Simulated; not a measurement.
Wanted: the native input for a run.

```
Task                : relaxation of cell and atoms
Functional          : r2SCAN
Dispersion          : D4
Potentials or basis : built-in PAW
Cutoff              : 500 eV (not typed: the program's choice for these potentials)
k mesh              : 7 × 7 × 4
Occupations         : fermi-dirac, width 0.05 eV
Spin                : no spin polarisation
```

Crystal: BiClO.

```
Bi Cl O
1.0
     3.88551    0.00000    0.00000
     0.00000    3.88551    0.00000
     0.00000    0.00000    7.34890
Bi Cl O
2 2 2
Direct
  0.00000 0.50000 0.67096
  0.50000 0.00000 0.32904
  0.50000 0.00000 0.85280
  0.00000 0.50000 0.14720
  0.50000 0.50000 0.50000
  0.00000 0.00000 0.50000
```

These files were run (other wordings do the same):

input.yaml

```yaml
crystal:
  lattice:
    - [3.88551, 0.0, 0.0]
    - [0.0, 3.88551, 0.0]
    - [0.0, 0.0, 7.3489]
  atoms:
    - { symbol: Bi, position: [0.0, 0.5, 0.67096] }
    - { symbol: Bi, position: [0.5, 0.0, 0.32904] }
    - { symbol: Cl, position: [0.5, 0.0, 0.8528] }
    - { symbol: Cl, position: [0.0, 0.5, 0.1472] }
    - { symbol: O, position: [0.5, 0.5, 0.5] }
    - { symbol: O, position: [0.0, 0.0, 0.5] }
hamiltonian:
  xc: r2scan
  pseudopotentials: { kind: paw }
  dispersion: d4
kpoints:
  mp_grid: { grid: [7, 7, 4] }
scf:
  occupations: { method: fermi_dirac, width: 0.05 }
output:
  forces: true
  stress: true
  eigenvalues: true
  write_density: true
  write_potential: true
  elf: true
  volumetric_format: npy
relax:
  f_tol: 0.01
  max_steps: 40
  cell: { stress_tol: 0.05 }
```

Potentials or basis: built-in PAW.

Command:

```bash
$ dft run input.yaml --threads 2 --pin off --max-ram 5632MiB --backend cpu --events-out ev --progress --plain --runs-dir out
```

Results of the run:

```
Relaxed volume                         : 18.72 Å³/atom
Relaxed cell                           : a = 3.888 Å, b = 3.888 Å, c = 7.428 Å, α = 90.00°, β = 90.00°, γ = 90.00°
Space group after relaxing (to 0.05 Å) : P4/nmm (No. 129)
Energy gained by relaxing              : 0.5 meV/atom
Ionic steps                            : 6
Pressure after relaxing                : 0.0 GPa
Largest force after relaxing           : 0.004 eV/Å
Band gap on the k mesh                 : 3.02 eV, indirect (least direct gap 3.46 eV)
```

Caveat: odd divisions of the mesh miss points on the zone boundary, where band edges often lie, so the gap on the mesh can be too wide; the plane-wave basis is chosen anew once the cell has moved, so the energies of steps on either side of that aren't comparable; spin-orbit coupling is left out, which as a rule narrows the gap of such compounds by several tenths of an eV; the PAW data sets come from PBE, with cores solved anew for the run's functional, which leaves a small shift of forces and pressure.

Wall time 55 s on 2 threads of Arm Neoverse V1 (shared host), peak memory 0.68 GiB.
